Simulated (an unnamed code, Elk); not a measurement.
**Spin–orbit splittings in Ge**

```
Ge
1.0
     0.00000    2.82877    2.82877
     2.82877    0.00000    2.82877
     2.82877    2.82877    0.00000
Ge
2
Direct
  0.50000 0.50000 0.50000
  0.75000 0.75000 0.75000
```

Atoms are numbered in the order listed.

The cell is a measured one (Crystallography Open Database entry 9011050); the temperature and pressure of the measurement aren't taken into account, and nothing was relaxed.

Levels of theory: DFT, PBE, all-electron APW+lo, Dirac cores, scalar-relativistic bands (Elk 11.2.3 with local patches); DFT, PBE, all-electron APW+lo, Dirac cores, scalar-relativistic bands with second-variational spin-orbit coupling (Elk 11.2.3 with local patches).

The runs use a Γ-centred 10×10×10 k mesh, Fermi–Dirac smearing of 0.0544 eV, R·Kmax = 8 on the mean sphere radius, lmax = 10, no spin polarisation; the unnamed code's LAPW agrees with Elk's plain run of this crystal within 0.15 eV in the gap (where the two part, Elk's levels and gaps are left out).

Levels between -8 and 5 eV, each run counted from its own valence-band top where it has a gap, else its Fermi level. Scalar levels are listed once for both spins; with the coupling every spinor state is counted. Levels near the edges of the range can cross them.

(1) At Γ (0.000, 0.000, 0.000) the scalar-relativistic levels are 0.00 (×3), 0.04, 2.55 (×3). What are they with spin–orbit coupling?

(2) At U (0.625, 0.250, 0.625) the scalar-relativistic levels are -4.33, -2.63, 1.16, 4.09. What are they with spin–orbit coupling?

(3) Without the coupling the gap is 0.04 eV, direct at Γ (so small a gap may close at points that the mesh and path miss). And with it?

Answers

(1) -0.27 (×2), -0.04 (×2), 0.02 (×4), 2.33 (×2), 2.54 (×4).

(2) -4.41 (×2), -2.71 (×2), 1.09 (×2), 4.01 (×2).

(3) It is closed.

Wall times with 2 atoms in the input: unnamed code, 29 s on one thread (processor not recorded). The times give a sense of scale. Some hosts were shared with other jobs. The unnamed code was a development build.
